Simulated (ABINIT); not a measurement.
TaN:

```xyz
2
Lattice="0.0000 2.1790 2.1790 2.1790 0.0000 2.1790 2.1790 2.1790 0.0000" Properties=species:S:1:pos:R:3 pbc="T T T"
Ta    2.1790    2.1790    2.1790
N     0.0000    0.0000    0.0000
```

Base run:

```yaml
Program: ABINIT 10.8.3 (patched build)
Functional: PBE
Potentials_or_basis: JTH PAW PBE v2.0
Cutoff: 707 eV
k_mesh: 10 × 10 × 10
Occupations: fermi-dirac, width 0.05 eV
Spin: spin-orbit coupling, no magnetisation
```

Its results: band gap on the k mesh none (metal or under the smearing width); pressure 14.9 GPa.

Question: The run is repeated on the same cell with these changes: spin from spin-orbit coupling, no magnetisation to no spin polarisation. What comes out?

Answer: Band gap on the k mesh none (metal or under the smearing width); pressure 14.3 GPa.

Caveats: spin-orbit coupling is left out, which moves the levels of the heavy elements (some runs).

Wall-clock times with 2 atoms in the input: PBE band structure, 40 s; PBE band structure with spin-orbit coupling, 3.6 min. They ran on one thread of AMD EPYC 9R45 (Zen 5). This isn't a like-for-like benchmark. The hosts were shared with other jobs, which can slow a run.
